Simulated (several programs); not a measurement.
# Many methods on one cell: Bi2Te2Se (tetradymite)

Measured values to be reproduced:
- band gap: 0.285 eV (optical gap from Tauc-Lorentz fit to transmission; 295 K; “Optical properties of Bi2Te2Se at ambient and high pressure”; Tauc-Lorentz fit to room-temperature transmission of micron-thick flakes; lower than the energy where fringes disappear; 2012; arxiv:1209.3593)
- volume: 32.18 Å³ an atom (from the lattice constants; hexagonal setting a; 300 K; “Low carrier concentration crystals of the topological insulator Bi2Te2Se”; room-temperature value; ground Bridgman-Stockbarger crystal with a few percent Te/Se site mixing; 2011; arxiv:1112.1648)

Bi2Te2Se in the tetradymite structure, relaxed with r2SCAN+rVV10 in the unnamed code, was computed with several methods. The symmetry is R-3m (No. 166, trigonal); a = 4.303 Å, c = 30.820 Å in the conventional setting, 32.95 Å³ an atom. Around Bi lie 3 Te at 3.04 Å and 3 Se at 3.10 Å; around Te lie 3 Bi at 3.04 Å; around Se lie 6 Bi at 3.10 Å. Calculated for a static, non-magnetic cell.

```
CELL_PARAMETERS angstrom
2.15165 1.24226 10.27324
-2.15165 1.24226 10.27324
0.00000 -2.48451 10.27324
ATOMIC_POSITIONS crystal
Bi 0.39324 0.39324 0.39324
Bi 0.60676 0.60676 0.60676
Te 0.21644 0.21644 0.21644
Te 0.78356 0.78356 0.78356
Se 0.00000 0.00000 0.00000
```

Gaps and times are for a single point on this cell; volume and bulk modulus come from each method's own relaxation or energy curve at fixed shape, which is too stiff where a cell has free coordinates or axes. Times are rough, from shared hosts (AMD EPYC 7R13 Processor; Arm Neoverse V2; Intel Xeon Platinum 8175M CPU @ 2.50GHz). A double dagger marks a value from a curve with shape and coordinates held. A star marks a curve whose lowest point is an end point. Gaps from k meshes are read at a limited set of points (mesh, symmetry points, PBE's band edges), so each method's own least gap may be somewhat smaller. Minimal bases can be far off for gaps. Times of the plane-wave ladder aren't listed, since it ran on unlike processors and cards. Curves at held shape can't give the bulk modulus of a layered or molecular crystal, so none is listed. d marks a direct gap, i an indirect one (no mark: not told apart), a dash a value that wasn't computed or didn't pass its checks.

```csv
method,kind,gap (eV),own volume (Å³/atom),bulk modulus (GPa),atoms computed,processor time
PBE-D3(BJ),semilocal,–,31.72,–,5,–
r2SCAN+rVV10,semilocal,–,32.95,–,5,–
PBE-D4,semilocal,–,31.69,–,5,–
light PBE (260 eV and a coarse mesh),light plane-wave,0.30 d,–,–,5,5.5 s
LDA,semilocal,0.18 d,–,–,5,–
PBE,semilocal,0.28 d,–,–,5,–
r2SCAN,semilocal,0.54 d,–,–,5,–
PBE+SOC,semilocal,0.23 i,–,–,5,–
PBE/SZV (CP2K),small basis,0.17 d,36.80*‡,–,5,–
DDH-PBE0,hybrid,0.42 d,–,–,5,–
PBE/DZVP (CP2K),small basis,0.30 d,34.35‡,–,5,–
PBE0,hybrid,1.20 d,–,–,5,–
HSE06,hybrid,0.67 d,–,–,5,–
r2SCAN0,hybrid,1.38 d,–,–,5,–
```

Against HSE06 (0.67 eV) and with closed or daggered gaps left aside, the nearest gap at the points sampled is that of r2SCAN (-0.13 eV) and the farthest that of r2SCAN0 (+0.71 eV). HSE06 is only a yardstick of convenience, and nearness to it can be luck.

Runs without a result: GLLB-SC (GPAW) (single point, out of time).

Comparison with experiment:
- Band gap, measured 0.285 eV: light PBE (260 eV and a coarse mesh) +0.01 eV, LDA -0.10 eV, PBE 0.00 eV, r2SCAN +0.25 eV, PBE+SOC -0.06 eV, PBE/SZV (CP2K) -0.11 eV, DDH-PBE0 +0.14 eV, PBE/DZVP (CP2K) +0.02 eV, PBE0 +0.92 eV, HSE06 +0.39 eV, r2SCAN0 +1.09 eV.
- Volume, measured 32.18 Å³ an atom: PBE-D3(BJ) -1.4 %, r2SCAN+rVV10 +2.4 %, PBE-D4 -1.5 %.
The calculations are for a static lattice; samples hold vibrations, temperature and, in optical gaps, excitons. A measured value is shown where most reports agree with it, and only for the quantities listed. In such narrow-gap compounds of heavy elements the bands can be inverted, in the sample or in a calculation; the differences are of unsigned gaps, so agreement can be luck.

Only the rows marked +SOC include spin-orbit coupling.
